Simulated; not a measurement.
# CuF2: the cost of one run

Computed with an electronic-structure code (DFT PBE, PAW, plane waves, scalar-relativistic, unless a step's input says otherwise).

### 1 The system as given

The structure is monoclinic, space group P2_1/c (No. 14). The conventional cell has a = 3.309 Å, b = 4.569 Å, c = 5.362 Å, α = 90.00°, β = 121.11°, γ = 90.00°. Cu (site symmetry -1) is surrounded by 4 F at 1.92 to 1.94 Å. F (site symmetry 1) is surrounded by 2 Cu at 1.92 to 1.94 Å.

Structure file:

```cif
data_structure
_symmetry_space_group_name_H-M 'P 1'
_symmetry_Int_Tables_number 1
_cell_length_a 3.3090
_cell_length_b 4.5690
_cell_length_c 5.3620
_cell_angle_alpha 90.000
_cell_angle_beta 121.110
_cell_angle_gamma 90.000
_cell_volume 69.41
loop_
_atom_site_label
_atom_site_type_symbol
_atom_site_fract_x
_atom_site_fract_y
_atom_site_fract_z
_atom_site_occupancy
Cu1 Cu 0.00000 0.00000 0.00000 1
Cu2 Cu 0.00000 0.50000 0.50000 1
F1 F 0.25580 0.29680 0.29510 1
F2 F 0.74420 0.79680 0.20490 1
F3 F 0.74420 0.70320 0.70490 1
F4 F 0.25580 0.20320 0.79510 1
```

Atoms are counted from 1 in the order of input.yaml (F6 and so on).

First come: parallel moments, plain SCF; opposed moments +-, plain SCF; no spin polarisation; spin on, no moments given (the program may seed its own), plain SCF. Further starts follow from what these give.

A plain SCF has the search for lower states switched off and ends at the first converged state. 

The total moment includes the space between the atomic spheres.

### 2 Parallel moments, plain SCF

File input.yaml:

```yaml
crystal:
  lattice:
    - [3.309, 0.0, 0.0]
    - [0.0, 4.569, 0.0]
    - [-2.77045, 0.0, 4.59082]
  atoms:
    - { symbol: Cu, position: [0.0, 0.0, 0.0], spin: 1.0 }
    - { symbol: Cu, position: [0.0, 0.5, 0.5], spin: 1.0 }
    - { symbol: F, position: [0.2558, 0.2968, 0.2951] }
    - { symbol: F, position: [0.7442, 0.7968, 0.2049] }
    - { symbol: F, position: [0.7442, 0.7032, 0.7049] }
    - { symbol: F, position: [0.2558, 0.2032, 0.7951] }
magnetization:
  spin_polarized: true
hamiltonian:
  xc: pbe
  pseudopotentials: { kind: paw }
basis:
  ecutwfc: 420
kpoints:
  mp_grid: { grid: [7, 4, 4] }
scf:
  occupations: { method: gaussian, width: 0.1 }
  lower_state_search: "off"
output:
  forces: true
  stress: true
```

Q: Estimate wall time and peak memory on 2 threads of an Arm CPU, shared host.

About 12 s, with a peak of 0.44 GiB.
